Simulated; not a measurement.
Varying the input for AgI

The reference input for the program (plane-wave DFT with PAW):

```yaml
crystal:
  lattice:
    - [0.0, 3.0845, 3.0845]
    - [3.0845, 0.0, 3.0845]
    - [3.0845, 3.0845, 0.0]
  atoms:
    - { symbol: Ag, position: [0.0, 0.0, 0.0] }
    - { symbol: I, position: [0.5, 0.5, 0.5] }
basis:
  ecutwfc: 420
kpoints:
  mp_grid: { grid: [4, 4, 4] }
hamiltonian:
  xc: pbe
scf:
  occupations: { method: gaussian, width: 0.1 }
output:
  forces: true
  stress: true
  eigenvalues: true
```

Command:

```bash
dft run input.yaml --threads 1 --pin off --max-ram 1331MiB --backend cpu --events-out ev --progress --plain --runs-dir out
```

The run converges in 6 SCF iterations on 8 irreducible k-points: pressure 0.17 GPa, gap on the sampled k-points 0.72 eV.

The inputs are trials, many of them unsound on purpose. Their numbers show the effect of the settings and aren't properties of the material. Each trial's input is given as a difference from the reference's; energies are extrapolated to zero smearing where there is one, and pressure is positive in compression. Charged cells sit in a uniform background, and their pressures hang on that convention.

Problem. Trial 1 (origin moved):

```diff
 crystal:
   atoms:
-    - { symbol: Ag, position: [0.0, 0.0, 0.0] }
-    - { symbol: I, position: [0.5, 0.5, 0.5] }
+    - { symbol: Ag, position: [0.123, 0.399, 0.055] }
+    - { symbol: I, position: [0.623, 0.899, 0.555] }
 hamiltonian:
+  hubbard: { sites: [{ species: Ag, l: d, u_eff: 0.61 }] }
 scf:
-  occupations: { method: gaussian, width: 0.1 }
+  occupations: { method: tetrahedron_uncorrected }
+  max_iter: 30
+  convergence: { dr2_threshold: "1e-10 eV" }
```

What happens?

Solution. The run converges in 9 SCF iterations on 8 irreducible k-points: pressure 0.26 GPa, gap on the sampled k-points 0.80 eV. It warns that the printed bands weren't solved further after the SCF. Under a U the state reached may not be the lowest.

Problem. Trial 2:

```diff
 basis:
+  ecutrho_ratio: 2
 scf:
+  eigensolver: { kind: davidson, full_accuracy: true }
+  max_iter: 72
```

What happens?

Solution. The run converges in 6 SCF iterations on 8 irreducible k-points: energy 0.84 meV per atom below the reference, pressure 0.18 GPa, gap on the sampled k-points 0.72 eV. It warns that the density cutoff lies under the recommended one.

Problem. Trial 3:

```diff
 hamiltonian:
+  dispersion: d3bj
 scf:
+  max_iter: 80
+  convergence: { dr2_threshold: "1e-4 eV" }
+magnetization:
+  spin_polarized: true
+  initial_magnetization: 1.0
+  spin_locking: { lock_magnetization: hard }
```

How does this run end?

Solution. The run converges in 7 SCF iterations on 8 irreducible k-points: pressure -2.59 GPa, no gap, cell moment 1.00 μB. It warns that the SCF threshold is loose for the forces; that the SCF threshold is loose for the stress.

Problem. Trial 4 (volume scaled):

```diff
 crystal:
   lattice:
-    - [0.0, 3.0845, 3.0845]
-    - [3.0845, 0.0, 3.0845]
-    - [3.0845, 3.0845, 0.0]
+    - [0.0, 2.9813572837, 2.9813572837]
+    - [2.9813572837, 0.0, 2.9813572837]
+    - [2.9813572837, 2.9813572837, 0.0]
 basis:
-  ecutwfc: 420
+  ecutwfc: 500
 hamiltonian:
-  xc: pbe
+  xc: r2scan
```

How does this run end?

Solution. The run converges in 7 SCF iterations on 8 irreducible k-points: pressure 4.34 GPa, gap on the sampled k-points 0.95 eV.

Problem. Trial 5:

```diff
 basis:
-  ecutwfc: 420
+  ecutwfc: 290
```

How does this run end?

Solution. The run converges in 6 SCF iterations on 8 irreducible k-points: energy 159 meV per atom above the reference, pressure 0.06 GPa, gap on the sampled k-points 0.74 eV. It warns that the cutoff lies under the recommended one, 420 eV for these potentials.

Problem. Trial 6:

```diff
 crystal:
+  symmetry: { tolerance: 0.001 }
 kpoints:
-  mp_grid: { grid: [4, 4, 4] }
+  mp_grid: { grid: [1, 3, 1], shift: [0.5, 0.5, 0] }
 hamiltonian:
+  dispersion: d3bjatm
 scf:
-  occupations: { method: gaussian, width: 0.1 }
+  occupations: { method: fermi_dirac, width: "3000 K" }
+  max_iter: 100
```

What happens?

Solution. The run converges in 7 SCF iterations on 2 irreducible k-points: pressure -2.87 GPa. It warns that the mesh lowers the symmetry.

Problem. Trial 7 (one atom moved):

```diff
 crystal:
   atoms:
-    - { symbol: Ag, position: [0.0, 0.0, 0.0] }
+    - { symbol: Ag, position: [0.0081050413, 0.0081050413, -0.0081050413] }
 kpoints:
-  mp_grid: { grid: [4, 4, 4] }
+  mp_grid: { grid: [1, 1, 1] }
 scf:
+  mixing: { ndim: 12, q_tf: 0.38 }
+  initial_density: { chi_scale: 0, normalization: atom }
+  max_iter: 84
 output:
-  forces: true
-  stress: true
+  forces: false
+  stress: false
```

What does the program give?

Solution. The run converges in 8 SCF iterations on 1 irreducible k-point: energy 2.68 eV per atom above the reference, gap on the sampled k-points 1.44 eV.

Problem. Trial 8:

```diff
+total_charge: 1
 kpoints:
-  mp_grid: { grid: [4, 4, 4] }
+  mp_grid: { grid: [1, 1, 1] }
 scf:
-  occupations: { method: gaussian, width: 0.1 }
+  occupations: { method: fermi_dirac, width: "600 K" }
+  mixing: { algorithm: msr1, beta: 0.04, preconditioner: kerker_dos }
+  convergence: { dr2_threshold: "1e-11 eV" }
+  max_iter: 75
 output:
-  forces: true
-  stress: true
+  forces: false
+  stress: false
+magnetization:
+  spin_polarized: true
```

What does the program give?

Solution. The run converges in 27 SCF iterations on 1 irreducible k-point: no gap, cell moment 1.00 μB. It warns that no starting moments were given; that the state wasn't tested for a lower one.

Problem. Trial 9 (origin moved):

```diff
 crystal:
   atoms:
-    - { symbol: Ag, position: [0.0, 0.0, 0.0] }
-    - { symbol: I, position: [0.5, 0.5, 0.5] }
+    - { symbol: Ag, position: [0.535, 0.518, 0.117] }
+    - { symbol: I, position: [1.035, 1.018, 0.617] }
 kpoints:
-  mp_grid: { grid: [4, 4, 4] }
+  mp_grid: { kspacing: 0.83 }
 hamiltonian:
-  xc: pbe
+  xc: pw92
 scf:
-  occupations: { method: gaussian, width: 0.1 }
+  occupations: { method: tetrahedron }
+  max_iter: 30
+  convergence: { dr2_threshold: "1e-8 eV" }
 output:
+  efg: {}
```

What happens?

Solution. The run converges in 6 SCF iterations on 4 irreducible k-points: pressure -4.08 GPa, gap on the sampled k-points 0.96 eV. It warns that the printed bands weren't solved further after the SCF; that field gradients leave spin–orbit coupling out; that the SCF threshold is loose for the stress; that forces and stress under tetrahedra may miss the energy's slope.

Problem. Trial 10:

```diff
 basis:
-  ecutwfc: 420
+  ecutwfc: "37 Ry"
 kpoints:
-  mp_grid: { grid: [4, 4, 4] }
+  mp_grid: { grid: [2, 2, 2] }
 hamiltonian:
-  xc: pbe
+  xc: blyp
 scf:
-  occupations: { method: gaussian, width: 0.1 }
+  occupations: { method: gaussian }
+  mixing: { ndim: 1 }
+  max_iter: 90
```

How does this run end?

Solution. The run converges in 23 SCF iterations on 3 irreducible k-points: pressure 9.25 GPa, gap on the sampled k-points 0.45 eV.

Problem. Trial 11:

```diff
+total_charge: 1
 kpoints:
-  mp_grid: { grid: [4, 4, 4] }
+  mp_grid: { kspacing: 0.39 }
 scf:
-  occupations: { method: gaussian, width: 0.1 }
+  occupations: { method: none }
+  max_iter: 77
```

How does this run end?

Solution. The program refuses the input:

```text
Error: YAML parse error: error: line 17 column 26: unknown occupation method `none` (expected fermi_dirac | gaussian | methfessel_paxton | cold | fixed | tetrahedron | tetrahedron_uncorrected | explicit)
```

Next try, with these keys changed back:

```diff
 scf:
-  occupations: { method: none }
+  occupations: { method: gaussian, width: 0.1 }
```

The run converges in 8 SCF iterations on 10 irreducible k-points: pressure -5.80 GPa (with the neutralising background of the charged cell), no gap.

Problem. Trial 12 (origin moved):

```diff
 crystal:
   atoms:
-    - { symbol: Ag, position: [0.0, 0.0, 0.0] }
-    - { symbol: I, position: [0.5, 0.5, 0.5] }
+    - { symbol: Ag, position: [0.957, 0.293, 0.115] }
+    - { symbol: I, position: [1.457, 0.793, 0.615] }
-basis:
-  ecutwfc: 420
+basis: {}
 hamiltonian:
+  pseudopotentials: { kind: nc }
 scf:
+  mixing: { beta: 0.1 }
+  initial_density: { chi_scale: 0, normalization: atom }
+  max_iter: 84
```

What does the program give?

Solution. The run converges in 7 SCF iterations on 8 irreducible k-points: at 960 eV, the cutoff that these potentials take when none is typed, pressure 0.20 GPa, gap on the sampled k-points 0.72 eV, on another set of potentials (valence electrons Ag 19, I 7; in the reference Ag 19, I 17).

Run times: 13 of the runs behind this (inputs of 2 atoms) took 1.1 to 5.8 s of wall time each (median 3.2 s), on one thread (processor not recorded). Among them: PBE+D3(BJ)+ATM single point, 1.7 s; PBE single point (7 runs), 1.1 to 4.5 s each; PBE+D3(BJ) single point, 3.4 s; BLYP single point, 3.6 s; PBE+U single point, 4.9 s; r2SCAN single point, 5.8 s. Each time covers all that its run computed. The program was a development build.
